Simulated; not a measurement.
# LaC2 (I4/mmm): a series of runs

Aim: see how the results for LaC2 move with the level of theory and the settings. Levels: RPBE+D3(BJ), RPBE+D4. Tasks: relaxation of cell and atoms.

Program: an electronic-structure code. These are calculated values, not measurements. Logs are shortened: lines on timing, memory, paths and dates and some standing lists are left out, and cuts for length are marked.

## Step 1: The crystal as given

It takes space group I4/mmm (No. 139, tetragonal). Conventional cell: a = 3.934 Å, b = 3.934 Å, c = 6.572 Å, α = 90.00°, β = 90.00°, γ = 90.00°. Around La (site symmetry 4/mmm) lie 10 C at 2.65 to 2.85 Å. C (site symmetry 4mm) has 1 C at 1.27 Å as nearest neighbours.

## Step 2: Relaxation of cell and atoms, RPBE+D3(BJ)

input.yaml

```yaml
crystal:
  lattice:
    - [-1.967, 1.967, 3.286]
    - [1.967, -1.967, 3.286]
    - [1.967, 1.967, -3.286]
  atoms:
    - { symbol: La, position: [0.0, 0.0, 0.0] }
    - { symbol: C, position: [0.597, 0.597, 0.0] }
    - { symbol: C, position: [0.403, 0.403, 0.0] }
hamiltonian:
  xc: rpbe
  pseudopotentials: { kind: paw }
  dispersion: d3bj
kpoints:
  mp_grid: { grid: [10, 10, 10] }
scf:
  occupations: { method: fermi_dirac, width: 0.05 }
output:
  forces: true
  stress: true
relax:
  f_tol: 0.01
  max_steps: 40
  cell: { stress_tol: 0.05 }
```

Potentials or basis: built-in PAW.

Started as:

```console
$ dft run input.yaml --threads 2 --pin off --max-ram 5632MiB --backend cpu --events-out ev --progress --plain --runs-dir out
```

Standard output:

```text
Warning: RAYON_NUM_THREADS=2 ignored (pool sized by the plan → 2); use --threads N
Engine: dft, x86_64-unknown-linux-gnu
Pseudopotentials: kind: paw
Pseudopotential: La, paw, valence charge 11, recommended cutoff 420 eV (normal), La.paw
Pseudopotential: C, paw, valence charge 4, recommended cutoff 420 eV (normal), C.paw
Functional definition: RPBE
  parameter kappa = 0.804
  parameter beta = 0.06672455060314922
  exchange = rpbe_x(kappa = kappa, mu = beta*pi^2/3)
  correlation = pbe_c(beta = beta)
Crystal: 3 atoms, lattice volume = 50.855 Å³
Basis set: ecut = 420 eV, 1007 PW (Γ), exchange–correlation on 60×60×60 points (8 copies of the dense FFT grid, shifted against one another)
Bands: 14, of which v1, the nominal top of the filled ones, is band 10 counted from 1 (9 counted from 0)
Symmetry: 16 space group operations
Space group: I4/mmm (ITA 139), of the structure as read, at distance tolerance 3.7e-5 Å
k-points: 102 of 1000
Non-local potential: La, projectors of the file, l = 0: 3, l = 1: 2, l = 2: 2, l = 3: 3
Non-local potential: C, projectors of the file, l = 0: 2, l = 1: 2, l = 2: 1
PAW form: soft (Blöchl's): semilocal exchange-correlation on the pseudo side does not see the compensation charge
PAW frozen core: La, regenerated for the run's functional, and the local potential with it (the file was generated under x = pbe(κ = 0.804, μ = 0.2195149727645171), c = pbe(β = 0.06672455060314922))
PAW frozen core: C, regenerated for the run's functional, and the local potential with it (the file was generated under x = pbe(κ = 0.804, μ = 0.2195149727645171), c = pbe(β = 0.06672455060314922))
PAW one-centre angular grid: La, 590 points (default); XC on 64 Gauss nodes
PAW one-centre angular grid: C, 110 points (default); XC on 64 Gauss nodes
Initial density: superposition of atomic densities (neutral atoms: chi_scale 0, normalization atom), corrected by the library's trained network
Initial wavefunctions: pseudopotential atomic-orbital guess
Functional: x = rpbe, c = pbe(β = 0.06672455060314922)
SCF iter   1: F=—  HF=-6768.890392 eV  |F-HF|=—  |Δ(HF+E_count)|=         —  Δρ=3.26e-3  dr2=7.53e-3  ethr=1.77e-3  ⟨swp⟩=4.3  Hψ=6762  notcnv=0
preconditioner: auto → Kerker (q_TF=auto, 2.315 Å⁻¹)  [metal: Δε(μ)=0.028 eV  Ē_g=11.415 eV  σ=0.050 eV  W_gap=0.14  n_scr=14 (ndim 8)  ℏωp=21.5 eV  f_vac=0.000  D(μ)=1.25/eV (n_scr^D=10)]
SCF iter   2: F=—  HF=-6768.891618 eV  |F-HF|=—  |Δ(HF+E_count)|=   1.23e-3  Δρ=1.84e-3  dr2=1.88e-3  ethr=3.96e-5  ⟨swp⟩=2.7  Hψ=3419  notcnv=0
SCF iter   3: F=—  HF=-6768.892641 eV  |F-HF|=—  |Δ(HF+E_count)|=   1.02e-3  Δρ=4.92e-4  dr2=1.23e-4  ethr=9.87e-6  ⟨swp⟩=2.0  Hψ=2051  notcnv=0
SCF iter   4: F=—  HF=-6768.892681 eV  |F-HF|=—  |Δ(HF+E_count)|=   4.00e-5  Δρ=8.84e-5  dr2=4.42e-6  ethr=6.45e-7  ⟨swp⟩=2.5  Hψ=2313  notcnv=0
SCF iter   5: F=—  HF=-6768.892681 eV  |F-HF|=—  |Δ(HF+E_count)|=   1.39e-7  Δρ=2.43e-5  dr2=4.15e-7  ethr=2.33e-8  ⟨swp⟩=2.3  Hψ=2202  notcnv=0
SCF iter   6: F=-6768.892682 eV  HF=-6768.892682 eV  |F-HF|=2.22e-8  |Δ(HF+E_count)|=   2.32e-7  Δρ=7.30e-6  dr2=3.93e-8  ethr=5.26e-10  ⟨swp⟩=5.0  Hψ=5235  notcnv=0
SCF 1 converged in 6 iterations: F = -6768.892682 eV  dr2 = 3.93e-8
relax step   1: F+E_penalty+E_count = -6768.89268168 eV  Δ(F+E_penalty+E_count) = +0.000e0 eV  max|allowed force component| = 1.525e0 eV/Å  Δτ_max = 0.0000 Å  P = -14.154 GPa  Ω = 50.855 Å³  (6 SCF iters, dr2 threshold 1.00e-7 eV, accepted)
Crystal: 3 atoms, lattice volume = 44.155 Å³
Basis set: ecut = 420 eV, 855 PW (Γ), exchange–correlation on 60×60×60 points (8 copies of the dense FFT grid, shifted against one another)
Initial density: handed on by an earlier stage of this run
Initial wavefunctions: those handed on with the density
iter 1 solved again at ethr=3.32e-4 eV; its pass at ethr=3.10e-3 eV (dr2=6.31e-2 eV) is discarded
SCF iter   1: F=—  HF=-6769.357547 eV  |F-HF|=—  |Δ(HF+E_count)|=         —  Δρ=1.10e-2  dr2=6.38e-2  ethr=3.32e-4  ⟨swp⟩=1.4  Hψ=13194  notcnv=0
preconditioner: auto → Kerker (q_TF=auto, 2.371 Å⁻¹)  [metal: Δε(μ)=0.033 eV  Ē_g=11.771 eV  σ=0.050 eV  W_gap=0.16  n_scr=10 (ndim 8)  ℏωp=23.0 eV  f_vac=0.000  D(μ)=1.10/eV (n_scr^D=10)]
SCF iter   2: F=—  HF=-6769.344279 eV  |F-HF|=—  |Δ(HF+E_count)|=   1.33e-2  Δρ=5.33e-3  dr2=1.38e-2  ethr=3.32e-4  ⟨swp⟩=2.9  Hψ=2130  notcnv=0
SCF iter   3: F=—  HF=-6769.342052 eV  |F-HF|=—  |Δ(HF+E_count)|=   2.23e-3  Δρ=1.39e-3  dr2=9.44e-4  ethr=7.26e-5  ⟨swp⟩=2.4  Hψ=2407  notcnv=0  defer=1
SCF iter   4: F=—  HF=-6769.342364 eV  |F-HF|=—  |Δ(HF+E_count)|=   3.13e-4  Δρ=3.11e-4  dr2=4.26e-5  ethr=4.97e-6  ⟨swp⟩=2.6  Hψ=2381  notcnv=0  defer=1
SCF iter   5: F=—  HF=-6769.342404 eV  |F-HF|=—  |Δ(HF+E_count)|=   3.96e-5  Δρ=6.63e-5  dr2=1.52e-6  ethr=2.24e-7  ⟨swp⟩=2.3  Hψ=2320  notcnv=0  defer=1
[... 43 lines left out ...]
SCF iter   3: F=—  HF=-6769.356846 eV  |F-HF|=—  |Δ(HF+E_count)|=   9.23e-6  Δρ=1.56e-5  dr2=1.94e-8  ethr=9.00e-9  ⟨swp⟩=2.0  Hψ=2288  notcnv=0
SCF iter   4: F=—  HF=-6769.356846 eV  |F-HF|=—  |Δ(HF+E_count)|=   5.99e-8  Δρ=9.86e-7  dr2=2.34e-10  ethr=1.02e-10  ⟨swp⟩=2.0  Hψ=2335  notcnv=0
SCF iter   5: F=-6769.356846 eV  HF=-6769.356846 eV  |F-HF|=1.27e-11  |Δ(HF+E_count)|=  2.50e-10  Δρ=2.41e-7  dr2=2.77e-11  ethr=1.00e-12  ⟨swp⟩=6.2  Hψ=6779  notcnv=0
SCF 7 converged in 5 iterations: F = -6769.356846 eV  dr2 = 2.77e-11
relax step   7: F+E_penalty+E_count = -6769.35684620 eV  Δ(F+E_penalty+E_count) = +4.069e-3 eV  max|allowed force component| = 3.434e-3 eV/Å  Δτ_max = 0.0000 Å  P = -0.166 GPa  Ω = 43.255 Å³  stress off target by 1.79e-1 GPa  SCF on the basis re-selected at this cell (its energy is not comparable with the rows above)  (5 SCF iters)
basis re-selected at this cell: Δ(F+E_penalty+E_count) = +4.069e-3 eV, ΔP = -0.165 GPa vs the last step (what re-selecting the basis moved, of the pressure what is left beyond the Pulay correction that the steps carried, after the strain that the cell walked since its last selection, with what the two solves' SCF thresholds leave and, on support functions, any second-order correction that the steps lacked; it is no measure of the basis error at this ecutwfc). This SCF's stress stands 1.79e-1 GPa from its target on what of the cell is left free (relax.cell.stress_tol is 5.00e-2 GPa) and its largest allowed force component is 3.43e-3 eV/Å (relax.f_tol is 1.00e-2 eV/Å): not within both, so this SCF does not close the relaxation
Crystal: 3 atoms, lattice volume = 43.204 Å³
iter 1 solved again at ethr=4.99e-8 eV; its pass at ethr=3.10e-3 eV (dr2=9.48e-6 eV) is discarded
SCF iter   1: F=—  HF=-6769.356940 eV  |F-HF|=—  |Δ(HF+E_count)|=         —  Δρ=1.19e-4  dr2=8.74e-6  ethr=4.99e-8  ⟨swp⟩=2.0  Hψ=11886  notcnv=0
preconditioner: auto → Kerker (q_TF=auto, 2.379 Å⁻¹)  [metal: Δε(μ)=0.054 eV  Ē_g=11.738 eV  σ=0.050 eV  W_gap=0.25  n_scr=10 (ndim 8)  ℏωp=23.3 eV  f_vac=0.000  D(μ)=1.06/eV (n_scr^D=10)]
SCF iter   2: F=—  HF=-6769.356936 eV  |F-HF|=—  |Δ(HF+E_count)|=   4.10e-6  Δρ=5.27e-5  dr2=1.71e-6  ethr=4.60e-8  ⟨swp⟩=2.2  Hψ=1786  notcnv=0
SCF iter   3: F=—  HF=-6769.356936 eV  |F-HF|=—  |Δ(HF+E_count)|=   3.81e-7  Δρ=1.34e-5  dr2=8.50e-8  ethr=8.98e-9  ⟨swp⟩=2.0  Hψ=1987  notcnv=0
SCF iter   4: F=-6769.356936 eV  HF=-6769.356936 eV  |F-HF|=2.30e-9  |Δ(HF+E_count)|=   2.54e-8  Δρ=3.35e-6  dr2=6.62e-9  ethr=4.20e-10  ⟨swp⟩=4.1  Hψ=4771  notcnv=0
SCF 8 converged in 4 iterations: F = -6769.356936 eV  dr2 = 6.62e-9
relax step   8: F+E_penalty+E_count = -6769.35693597 eV  Δ(F+E_penalty+E_count) = -8.976e-5 eV  max|allowed force component| = 1.133e-4 eV/Å  Δτ_max = 0.0002 Å  P = -0.001 GPa  Ω = 43.204 Å³  energy of the carried Pulay correction = +6.172e-5 eV  (4 SCF iters, dr2 threshold 7.98e-8 eV, accepted)
iter 1 solved again at ethr=9.07e-8 eV; its pass at ethr=3.10e-3 eV (dr2=1.72e-5 eV) is discarded
SCF iter   1: F=—  HF=-6769.356869 eV  |F-HF|=—  |Δ(HF+E_count)|=         —  Δρ=5.38e-6  dr2=6.23e-9  ethr=9.07e-8  ⟨swp⟩=3.9  Hψ=11291  notcnv=0
preconditioner: auto → Kerker (q_TF=auto, 2.379 Å⁻¹)  [metal: Δε(μ)=0.054 eV  Ē_g=11.737 eV  σ=0.050 eV  W_gap=0.25  n_scr=10 (ndim 8)  ℏωp=23.3 eV  f_vac=0.000  D(μ)=1.06/eV (n_scr^D=10)]
SCF iter   2: F=—  HF=-6769.356866 eV  |F-HF|=—  |Δ(HF+E_count)|=   3.06e-6  Δρ=3.37e-6  dr2=3.55e-9  ethr=3.28e-11  ⟨swp⟩=2.8  Hψ=2647  notcnv=0
SCF iter   3: F=—  HF=-6769.356866 eV  |F-HF|=—  |Δ(HF+E_count)|=   3.90e-9  Δρ=8.48e-7  dr2=1.54e-10  ethr=1.87e-11  ⟨swp⟩=2.7  Hψ=2376  notcnv=0
SCF iter   4: F=-6769.356866 eV  HF=-6769.356866 eV  |F-HF|=2.91e-11  |Δ(HF+E_count)|=  1.33e-10  Δρ=3.21e-7  dr2=1.26e-11  ethr=1.00e-12  ⟨swp⟩=6.2  Hψ=6761  notcnv=0
SCF 9 converged in 4 iterations: F = -6769.356866 eV  dr2 = 1.26e-11
relax step   9: F+E_penalty+E_count = -6769.35686586 eV  Δ(F+E_penalty+E_count) = +7.011e-5 eV  max|allowed force component| = 2.296e-4 eV/Å  Δτ_max = 0.0000 Å  P = -0.002 GPa  Ω = 43.204 Å³  stress off target by 2.40e-3 GPa  SCF on the basis re-selected at this cell (its energy is not comparable with the rows above)  (4 SCF iters)
basis re-selected at this cell: Δ(F+E_penalty+E_count) = +7.011e-5 eV, ΔP = -0.001 GPa vs the last step (what re-selecting the basis moved, of the pressure what is left beyond the Pulay correction that the steps carried, after the strain that the cell walked since its last selection, with what the two solves' SCF thresholds leave and, on support functions, any second-order correction that the steps lacked; it is no measure of the basis error at this ecutwfc). This SCF's stress stands 2.40e-3 GPa from its target on what of the cell is left free (relax.cell.stress_tol is 5.00e-2 GPa) and its largest allowed force component is 2.30e-4 eV/Å (relax.f_tol is 1.00e-2 eV/Å): within both
SCF converged after 4 iterations
Free energy (F): -6769.356866 eV
Harris-Foulkes:  -6769.356866 eV  (|F-HF|=2.91e-11)
Internal energy: -6769.348489 eV  (E = F + TS)
E sigma→0 (E₀):  -6769.352678 eV
Entropy (-TS):   -0.008377 eV (-2.792 meV/atom)
Fermi energy:    12.467530 eV
--- Per-component energies (eV) ---
  E_band       = 17.082111
  E_kinetic    = 375.749126
  E_local      = -428.390905  (includes V_loc(G=0)·N_el)
  E_nonlocal   = 150.902718
  E_hartree    = 132.051081
  E_xc         = -238.417121
  E_vxc        = -269.888595  (∫ρ·V_xc dr)
  E_paw        = -5626.621043  (= ΣΔE_a)
  E_vpaw       = -75.392379  (= ΣTr[D̂ρ^β])
  E_aug_tail   = 0.000012  (compensation charges beyond the density's cutoff)
  E_ewald      = -1129.331273
  E_disp       = -5.205286  (pairwise vdW)
  E_core_change = -0.085798  (= ΣΔE_core)
  E_smearing   = -0.008377  (= −TS)
  E_closure    = 0.000000  (closes the sum)
  Σ components = -6769.356866   (vs F -6769.356866, Δ=0.00e0)
--- Forces (eV/Å), atoms counted from 1 ---
  atom   1  La     0.00000000     0.00000000     0.00000000
  atom   2  C      0.00000000     0.00000000     0.00022962
  atom   3  C      0.00000000     0.00000000    -0.00022962
  max |Σ_I F_I| component: 2.78e-17 eV/Å
--- Stress (GPa, compression-positive) ---
       -0.002395       0.000000       0.000000
        0.000000      -0.002395      -0.000000
        0.000000      -0.000000      -0.001440
  P = ⅓ Tr σ = -0.0021 GPa (-0.021 kbar)
--- Relaxed structure (7 steps of the walk, 7 accepted, 2 SCFs on fresh bases) ---
  F+E_penalty+E_count = -6769.35686586 eV   max|allowed force component| = 2.296e-4 eV/Å   (the final SCF, on the basis selected at the relaxed cell)
  cell:  # Å, volume = 43.2036 Å³
    - [-1.8468303740544851, 1.8468303740544851, 3.1666899230570693]
    - [1.8468303740544851, -1.8468303740544851, 3.1666899230570693]
    - [1.8468303740544851, 1.8468303740544851, -3.1666899230570693]
  atoms:
    - { symbol: La, position: [-5.499098054805901e-21, -5.499098054805835e-21, 2.4478011494499697e-35] }
    - { symbol: C, position: [0.6018348105557451, 0.6018348105557451, 1.050297133322905e-35] }
    - { symbol: C, position: [0.39816518944425494, 0.39816518944425494, -3.548291576462044e-36] }
```

Wall time 15 s (2 threads of Intel Xeon Platinum 8488C (Sapphire Rapids), shared host); peak memory 0.45 GiB.

What came out:

```yaml
Free_energy: -6769.3569 eV
Relaxed_volume: 14.40 Å³/atom
Relaxed_cell: a = 4.105 Å, b = 4.105 Å, c = 4.105 Å, α = 126.52°, β = 126.52°, γ = 79.03°
Space_group_after_relaxing_to_0.05_Å: I4/mmm (No. 139)
Energy_gained_by_relaxing: 154.7 meV/atom
Ionic_steps: 9
Pressure_after_relaxing: 0.0 GPa
```

Step by step:
| step | energy change (eV) | largest force (eV/Å) | volume (Å³) |
| --- | --- | --- | --- |
| 1 | 0.0000 | 1.5254 | 50.86 |
| 2 | -0.4497 | 0.1302 | 44.15 |
| 3 | -0.4667 | 0.0481 | 42.89 |
| 4 | -0.4682 | 0.0312 | 43.29 |
| 5 | -0.4682 | 0.0108 | 43.25 |
| 6 | -0.4682 | 0.0000 | 43.26 |
| 7 | -0.4642 | 0.0034 | 43.26 |
| 8 | -0.4643 | 0.0001 | 43.20 |
| 9 | -0.4642 | 0.0002 | 43.20 |

Final structure:
```xyz
3
Lattice="-1.8468 1.8468 3.1667 1.8468 -1.8468 3.1667 1.8468 1.8468 -3.1667" Properties=species:S:1:pos:R:3 pbc="T T T"
La    0.0000    0.0000    0.0000
C     0.0000    0.0000    3.8116
C     0.0000    0.0000    2.5217
```

Caveat: the volume moved by over 15 %; the plane-wave basis is chosen anew once the cell has moved, so the energies of steps on either side of that aren't comparable; the volume moved by -15 % from the deposited cell, more than functionals usually miss; the PAW data sets come from PBE, with cores solved anew for the run's functional, which leaves a small shift of forces and pressure. The run has no spin-orbit coupling, so splittings on La are missing.

(Part 1 of 2 ends here.)
